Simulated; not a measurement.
LaGaO3 (Pm-3m) from a database of computed structures, relaxed with r2SCAN in a PAW code: space group Pm-3m (No. 221), cubic; conventional cell a = 3.878 Å, 11.67 Å³ an atom. La has 12 O at 2.74 Å; Ga has 6 O at 1.94 Å; O has 2 Ga at 1.94 Å and 4 La at 2.74 Å. The primitive cell holds 5 atoms in 58.33 Å³. No spin polarisation and no zero-point or thermal motion.

Computed values: PBE gives a gap of 3.42 eV and PBE0 (25 % exact exchange) 5.47 eV; one over PBE's mean ε∞ is 0.191. HSE06 (4×4×4) gives a least gap of 4.73 eV and a least direct gap of 4.99 eV. r2SCAN's ε∞ is 4.78. PBEsol's static dielectric constant, on its own cell and averaged over directions, is 146.3.

(1) What is the density?

(2) Taking the gap as linear in the share of unscreened exchange, estimate the gap of the hybrid whose share is 1/ε∞.

(3) At what wavelength does absorption set in by HSE06, excitons left aside?

(4) What refractive index and reflectivity at normal incidence follow, below the gap and above the phonons?

(5) As a gate dielectric 3 nm thick, what equivalent oxide thickness and capacitance would it have, with 3.9 for amorphous SiO₂?

Answers

(1) The cell holds 1 La, 1 Ga, 3 O: M = 1×138.905 + 1×69.723 + 3×15.999 = 256.62 u in V = 58.33 Å³. ρ = 1.66054 × M/V = 1.66054 × 256.62/58.33 = 7.305 g/cm³, for the static r2SCAN lattice.

(2) The slope is (5.47 − 3.42)/0.25 = 8.20 eV per unit share, so E_g ≈ 3.42 + 8.20 × 0.191 = 4.99 eV. The run with that share gives 4.96 eV (4×4×4 mesh), -0.02 eV from the straight line.

(3) λ = 1239.84 eV nm/E: 262 nm for the least gap, where it needs phonons and is weak, and 248 nm for direct transitions. That lies in the ultraviolet, so by this gap the crystal is transparent to visible light.

(4) n = √4.78 = 2.186; R = ((n − 1)/(n + 1))² = (1.186/3.186)² = 13.9 % a face.

(5) EOT = t × 3.9/κ = 3 × 3.9/146.3 = 0.08 nm; C/A = ε₀κ/t = 8.854 × 146.3/3 = 431.8 fF/µm². This takes the ideal crystal's mean κ, without interface layers.

Spin-orbit coupling is left out.

The meshes of the hybrids are coarse, so their gaps aren't converged to the digits shown.

Timing: 11 timed runs behind this took 1.1 to 40 s of wall time each (median 16 s), on 4 threads of Arm Neoverse V1. Of these: PBE band structure (5 atoms), 1.3 s; PBE relaxation (5 atoms), 1.9 s; PBEsol relaxation (5 atoms), 4 s; PBE0 single point (5 atoms), 27 s; HSE06 single point (5 atoms), 27 s; PBEsol phonon run, 40 s. Launch command: `dft run input.yaml --threads 4 --pin off --max-ram 5529MiB --backend cpu --events-out ev --progress --plain --runs-dir out`. This isn't a like-for-like benchmark. The hosts were shared with other jobs. The program was a development build.
